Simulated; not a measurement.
TiSe:

```
CELL_PARAMETERS angstrom
4.17836 0.00000 0.00000
0.00000 4.17836 0.00000
0.00000 0.00000 5.98442
ATOMIC_POSITIONS crystal
Se 0.00000 0.50000 0.76056
Se 0.50000 0.00000 0.23944
Ti 0.00000 0.00000 0.00000
Ti 0.50000 0.50000 0.00000
```

The cell comes from a database or a generator and needn't be the stable form of this composition.

```yaml
Program: an electronic-structure code
Task: relaxation of cell and atoms
Functional: PBEsol
Dispersion: D3(BJ)
Potentials_or_basis: built-in PAW
Cutoff: "420 eV (not typed: the program's choice for these potentials)"
k_mesh: 7 × 7 × 5
Occupations: fermi-dirac, width 0.05 eV
Spin: no spin polarisation
```

At the start: volume 26.12 Å³/atom.

How do energy, volume and symmetry change on relaxing?

It ends after 9 steps and the volume is 19.72 Å³/atom (-24.5 %); space group P4/nmm (No. 129, to 0.05 Å).

Step by step:
```
step  energy change (eV)  largest force (eV/Å)  volume (Å³)
   1              0.0000                0.3228       104.48
   2             -0.2159                0.2411        92.22
   3             -0.3093                0.1859        87.00
   4             -0.3842                0.1275        83.16
   5             -0.4282                0.1042        79.72
   6             -0.4321                0.1334        78.46
   7             -0.4341                0.0138        78.84
   8             -0.4341                0.0010        78.90
   9             -0.4322                0.0009        78.90
```

Final structure:
```
CELL_PARAMETERS angstrom
4.09329 0.00000 0.00000
0.00000 4.09329 0.00000
0.00000 0.00000 4.70877
ATOMIC_POSITIONS crystal
Se 0.00000 0.50000 0.69749
Se 0.50000 0.00000 0.30251
Ti 0.00000 0.00000 0.00000
Ti 0.50000 0.50000 0.00000
```

Caveat: the volume moved by over 15 %; the plane-wave basis is chosen anew once the cell has moved, so the energies of steps on either side of that aren't comparable; the PAW data sets come from PBE, with cores solved anew for the run's functional, which leaves a small shift of forces and pressure.

The PBEsol+D3(BJ) cell relaxation behind this (4 atoms in its input) took 47 s (wall time) on 2 threads of AMD EPYC 7R43 (Zen 3), with a peak memory of 0.5 GiB. Launch command: `dft run input.yaml --threads 2 --pin off --max-ram 5632MiB --backend cpu --events-out ev --progress --plain --runs-dir out`. The host was shared, and the program was a development build.
